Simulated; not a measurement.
Structure: Sr₄Ti₃O₁₀ (I4/mmm) from a database structure, at its r2SCAN minimum. Space group I4/mmm (No. 139), tetragonal; a = 3.905 Å, c = 28.145 Å in the conventional setting, 12.62 Å³ an atom. Around Sr lie 12 O at 2.74–2.78 Å; around Sr lie 9 O at 2.49–2.77 Å; around Ti lie 6 O at 1.95 Å; around Ti lie 6 O at 1.95–1.99 Å; around O lie 2 Ti at 1.95 Å and 4 Sr at 2.65–2.78 Å; around O lie 1 Ti at 1.95 Å and 5 Sr at 2.49–2.77 Å; around O lie 2 Ti at 1.95 Å and 4 Sr at 2.74 Å; around O lie 2 Ti at 1.95–1.99 Å and 4 Sr at 2.76 Å.

```yaml
crystal:
  lattice:
    - [-1.95231, 1.95231, 14.07270]
    - [1.95231, -1.95231, 14.07270]
    - [1.95231, 1.95231, -14.07270]
  atoms:
    - { symbol: Sr, position: [0.56849, 0.56849, 0.00000] }
    - { symbol: Sr, position: [0.43151, 0.43151, 0.00000] }
    - { symbol: Sr, position: [0.29761, 0.29761, 0.00000] }
    - { symbol: Sr, position: [0.70239, 0.70239, 0.00000] }
    - { symbol: Ti, position: [0.00000, 0.00000, 0.00000] }
    - { symbol: Ti, position: [0.85988, 0.85988, 0.00000] }
    - { symbol: Ti, position: [0.14012, 0.14012, 0.00000] }
    - { symbol: O, position: [0.63891, 0.13891, 0.50000] }
    - { symbol: O, position: [0.79072, 0.79072, 0.00000] }
    - { symbol: O, position: [0.20928, 0.20928, 0.00000] }
    - { symbol: O, position: [0.00000, 0.50000, 0.50000] }
    - { symbol: O, position: [0.50000, 0.00000, 0.50000] }
    - { symbol: O, position: [0.06945, 0.06945, 0.00000] }
    - { symbol: O, position: [0.93055, 0.93055, 0.00000] }
    - { symbol: O, position: [0.13891, 0.63891, 0.50000] }
    - { symbol: O, position: [0.86109, 0.36109, 0.50000] }
    - { symbol: O, position: [0.36109, 0.86109, 0.50000] }
```

3 runs of a plane-wave code on this cell differ in the functional (and in the settings that go with it). Levels are in eV from each run's valence top; v1 is the last filled band, c1 the first empty one.

Run A, mean stress 0.0 GPa (compression positive):
```
point     v2     v1    c1    c2
    Γ  -0.34  -0.34  2.26  2.28
    P  -0.07   0.00  4.30  4.30
    N  -0.53  -0.10  2.85  3.40
    M  -0.35  -0.35  2.27  2.28
    S  -0.53  -0.10  2.85  3.39
    X  -0.02   0.00  4.28  4.35
```

Run B, mean stress -1.6 GPa (compression positive):
```
point     v2     v1    c1    c2
    Γ  -0.33  -0.33  4.11  4.13
    P  -0.07   0.00  6.39  6.39
    N  -0.55  -0.10  4.75  5.37
    M  -0.34  -0.34  4.11  4.13
    S  -0.55  -0.10  4.75  5.36
    X  -0.02   0.00  6.36  6.45
```

Run C, mean stress -1.5 GPa (compression positive):
```
point     v2     v1    c1    c2
    Γ  -0.35  -0.35  3.36  3.39
    P  -0.07   0.00  5.61  5.61
    N  -0.54  -0.10  3.99  4.60
    M  -0.36  -0.36  3.36  3.38
    S  -0.54  -0.10  3.99  4.60
    X  -0.02   0.00  5.58  5.68
```

Problem. Match the runs to r2SCAN, HSE06, PBE0.

Solution. A is r2SCAN, B is PBE0, C is HSE06. In order of the gap: r2SCAN 2.26, HSE06 3.36, PBE0 4.11 eV. The stress vanishes for r2SCAN, which relaxed the cell.

The values are computed, spin-unpolarised, and not measurements.

The program warns that its thresholds are loose for a hybrid's stress.

Wall time of the runs with 17 atoms in the input: PBE band structure, 8.6 s; r2SCAN single point, 9 s; PBE relaxation, 10 s; r2SCAN relaxation, 23 s; PBE0 single point, 4.3 min; HSE06 single point, 4.4 min. They ran on one NVIDIA H100 GPU, with 4 threads of AMD EPYC 7R13 (Zen 3). This isn't a like-for-like benchmark. The hosts were shared, so the times are rough. The program was a development build.
